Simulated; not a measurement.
**AlV: enthalpy against pressure**

AlV, Cmmm, a = 3.546 Å, b = 3.953 Å, c = 4.065 Å. The structure is a Materials Project entry; whether it is the stable form wasn't checked. The program: PBE, PAW, 420 eV, Γ-centred 16×16×10 mesh on 2 atoms, Gaussian smearing 0.10 eV; no spin polarisation. Cell and atoms are relaxed at each pressure, and no other structure is tried, so the rows at high pressure may lie past a change of phase. y is the enthalpy over the state at zero pressure; there V0 = 14.244 Å³/atom. The pressures are the targets, met within 0.04 GPa.

```tsv
P (GPa)	y (eV/atom)
-2.0	-0.1791
0.0	0.0000
2.0	0.1766
5.0	0.4371
10.0	0.8611
20.0	?
40.0	3.2032
```

**Question.** Fit y = c1 P + c2 P² + c3 P³ to the other rows, say what c1 and c2 mean, and predict the missing value.

**Answer.** Least squares on the rows shown. y = 0.088887 P − 0.00029751 P² + 1.9334×10⁻⁶ P³. Since dH/dP = V, c1 is V0: 0.088887 eV/GPa × 160.2 = 14.240 Å³ against 14.244; c2 = −V0/(2B0) gives B0 = 149 GPa, where a Birch–Murnaghan fit to the volumes of the same runs (not shown) gives 144 GPa: a cubic over this range folds the higher terms into c2. At P = 20.0 the fit asked for gives 1.6742 eV/atom. The run gave 1.6759 eV/atom, so the fit is 0.0017 eV/atom too low, 0.05 % of the span of the series, against an rms of 0.00008 eV/atom on the fitted rows. With a term in P⁴ added, a fit to the same known rows predicts 1.6775 eV/atom, which misses by about as much or more on the other side: the known rows don't fix the higher terms.

The mesh isn't the same in all rows (16×16×10, 16×16×12).

Timing: 7 of the runs behind this (inputs of 2 atoms) needed 15 to 21 s of wall time each (median 16 s), on 1 to 2 threads of Intel Xeon Platinum 8375C (Ice Lake), where recorded. Of these: PBE cell relaxation, 18 s on 2 threads. Launch command of the longest: `dft run input.yaml --threads 1 --pin off --max-ram 1331MiB --backend cpu --events-out ev --progress --plain --runs-dir out`. Some hosts were shared with other jobs. The program was a development build.
